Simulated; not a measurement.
**LiBr: the effect of functional**

Crystal: LiBr.

```
Br Li
1.0
     0.00000    2.73219    2.73219
     2.73219    0.00000    2.73219
     2.73219    2.73219    0.00000
Br Li
1 1
Cartesian
  2.7322 2.7322 2.7322
  0.0000 0.0000 0.0000
```

The cell isn't the ideal one: volume scaled by 0.98.

Alike in all runs:

- Program: an electronic-structure code
- Task: single point
- Potentials or basis: built-in PAW
- k mesh: 8 × 8 × 8
- Occupations: fermi-dirac, width 0.05 eV
- Spin: no spin polarisation

```tsv
functional	cutoff	gap on the mesh (eV)	pressure (GPa)
LDA	420 eV (not typed: the program's choice for these potentials)	?	?
PBEsol	420 eV (not typed: the program's choice for these potentials)	4.85	-0.8
r2SCAN	500 eV (not typed: the program's choice for these potentials)	5.92	0.2
```

Problem. What does the run with functional LDA give?

Solution. gap on the mesh 4.73 eV; pressure -2.4 GPa.

Caveats: the PAW data sets come from PBE, with cores solved anew for the run's functional, which leaves a small shift of forces and pressure.

Wall-clock times with 2 atoms in the input: LDA single point, 0.44 s; PBEsol single point, 0.48 s; r2SCAN single point, 1.2 s. They ran on 2 threads of Arm Neoverse V2. Each time covers all that its run computed. The hosts were shared, and the program was a development build.
